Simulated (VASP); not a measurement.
# Mg₃Sb₂: molecular dynamics at constant energy

Mg₃Sb₂, P-3m1 (no. 164), 10 atoms in the cell. PBE, molecular dynamics; PAW potentials Sb, Mg (PBE set).

Ensemble: NVE; Starting temperature (K): 600.

## Input

INCAR:
```
SYSTEM = Mg3Sb2
GGA      = PE             ! functional
PREC     = Normal         ! precision mode
ENCUT    = 200            ! plane-wave cutoff, eV
EDIFF    = 1E-6           ! SCF threshold, eV
NELMIN   = 4            
NELM     = 60             ! most SCF steps
ALGO     = Fast           ! electronic algorithm
LREAL    = Auto         
LASPH    = .TRUE.         ! aspherical terms in the spheres
ISMEAR   = -1             ! smearing method
SIGMA    = 0.05           ! smearing width, eV
ISYM     = 0            
LWAVE    = .FALSE.        ! write WAVECAR
LCHARG   = .FALSE.        ! write CHGCAR
IBRION   = 0              ! ionic algorithm
NSW      = 60             ! ionic steps
POTIM    = 2.0            ! step
TEBEG    = 600          
ISIF     = 2              ! what is computed and relaxed
RANDOM_SEED= 301647 0 0   
MDALGO   = 1            
ANDERSEN_PROB= 0.0          
KPAR     = 2             
```

KPOINTS:
```
k-points
0
Gamma
  3 2 2
```

POSCAR:
```
Mg3Sb2
1.0
    4.5820000000      0.0000000000      0.0000000000
    0.0000000000      7.9362568002      0.0000000000
    0.0000000000      0.0000000000      7.2440000000
Sb Mg
4 6
Direct
    0.5000000000      0.1666666667      0.7650000000
    0.0000000001      0.6666666667      0.7650000000
    0.0000000000      0.3333333334      0.2350000000
    0.5000000000      0.8333333334      0.2350000000
    0.0000000000      0.0000000000      0.0000000000
    0.5000000000      0.5000000000      0.0000000000
    0.5000000000      0.1666666667      0.3700000000
    0.0000000001      0.6666666667      0.3700000000
    0.0000000000      0.3333333334      0.6300000000
    0.5000000000      0.8333333334      0.6300000000
```

Commands:
```
cat potpaw_PBE.64/Sb/POTCAR potpaw_PBE.64/Mg/POTCAR > POTCAR
mpirun -np 2 vasp_std > vasp.out
```

## Result

- Rise of the mean potential energy above the start (meV/atom): 29.8
- Mean temperature (K): 345
- Electronic steps per ionic step after the first: 4.0

Course of the run:

| Time (fs) | Temperature (K) | Potential energy less the first (meV/atom) |
|---|---|---|
| 2 | 600 | 0.0 |
| 12 | 545 | 6.5 |
| 20 | 437 | 19.0 |
| 30 | 305 | 34.4 |
| 38 | 266 | 38.9 |
| 48 | 304 | 34.5 |
| 56 | 356 | 28.5 |
| 66 | 388 | 24.7 |
| 74 | 377 | 26.0 |
| 84 | 327 | 31.9 |
| 92 | 274 | 38.0 |
| 102 | 226 | 43.7 |
| 110 | 221 | 44.2 |
| 120 | 258 | 40.0 |

The mean temperature lies below the starting 600 K, since the atoms start on their sites and part of their kinetic energy turns into potential energy.

REPORT:
```
MDALGO =   1
         ANDERSEN_PROB =  0.00000000
               SCALING =       0
                 CNEXP =     9.000   14.000
           RANDOM_SEED =            301647                0                0

   original number of atomic DOF:         27
   number of independent constraints:      0
   number of active DOF:                  27

========================================
         MD step No.       1
========================================

  Atomic velocities initialized by STEP_tb

  >Energies
                    E_tot             E_pot             E_kin               EPS                ES
   e_b>   -0.28216465E+02   -0.28914689E+02    0.69822394E+00    0.00000000E+00    0.00000000E+00

  >Temperature
               T_sim     T_inst
   tmprt>    600.000    600.185

  >Thermostat, num. of collisions:                0

           RANDOM_SEED =            301647              120                0

[... steps left out ...]

========================================
         MD step No.      60
========================================

  >Energies
                    E_tot             E_pot             E_kin               EPS                ES
   e_b>   -0.28215412E+02   -0.28514999E+02    0.29958743E+00    0.00000000E+00    0.00000000E+00

  >Temperature
               T_sim     T_inst
   tmprt>    600.000    257.522

  >Thermostat, num. of collisions:                0

           RANDOM_SEED =            301647             3660                0
```

OSZICAR:
```
N       E                     dE             d eps       ncg     rms          rms(c)
DAV:   1     0.539999888482E+02    0.54000E+02   -0.59272E+03   352   0.507E+02
DAV:   2    -0.257484894114E+02   -0.79748E+02   -0.75327E+02   480   0.108E+02
DAV:   3    -0.301284964827E+02   -0.43800E+01   -0.43519E+01   442   0.266E+01
DAV:   4    -0.301815513184E+02   -0.53055E-01   -0.53013E-01   412   0.361E+00
DAV:   5    -0.301824372856E+02   -0.88597E-03   -0.88576E-03   424   0.455E-01    0.704E+00
RMM:   6    -0.291216511925E+02    0.10608E+01   -0.14439E+00   352   0.396E+00    0.411E+00
RMM:   7    -0.289228012964E+02    0.19885E+00   -0.17425E+00   352   0.431E+00    0.130E+00
RMM:   8    -0.289224683462E+02    0.33295E-03   -0.22816E-01   352   0.195E+00    0.330E-01
RMM:   9    -0.289141686450E+02    0.82997E-02   -0.35621E-02   354   0.763E-01    0.207E-01
RMM:  10    -0.289153411421E+02   -0.11725E-02   -0.84624E-03   352   0.360E-01    0.278E-01
RMM:  11    -0.289156096787E+02   -0.26854E-03   -0.95126E-04   355   0.155E-01    0.373E-01
RMM:  12    -0.289146800729E+02    0.92961E-03   -0.24912E-03   352   0.182E-01    0.649E-02
[... left out ...]
     58 T=   239. E= -.28215378E+02 F= -.28493245E+02 E0= -.28490851E+02  EK= 0.27787E+00 SP= 0.00E+00 SK= 0.00E+00
     59 T=   248. E= -.28215385E+02 F= -.28503582E+02 E0= -.28501215E+02  EK= 0.28820E+00 SP= 0.00E+00 SK= 0.00E+00
[... last step whole ...]
       N       E                     dE             d eps       ncg     rms          rms(c)
DAV:   1    -0.285149983261E+02   -0.11416E-01   -0.15028E-05   422   0.329E-01    0.235E-03
RMM:   2    -0.285149991811E+02   -0.85500E-06   -0.86263E-06   326   0.126E-02    0.122E-03
RMM:   3    -0.285149991733E+02    0.78396E-08   -0.66043E-07   194   0.427E-03    0.116E-03
RMM:   4    -0.285149990951E+02    0.78207E-07   -0.43856E-07   191   0.223E-03
     60 T=   258. E= -.28215412E+02 F= -.28514999E+02 E0= -.28512664E+02  EK= 0.29959E+00 SP= 0.00E+00 SK= 0.00E+00
```

Limits: 120 fs of 10 atoms are too short for converged averages; the cell is only 4.6 Å across, so each atom moves in step with near copies of itself.

VASP 6.6.1 took 250 s on 2 cores (AMD EPYC 7R43 (Zen 3)), a shared host.
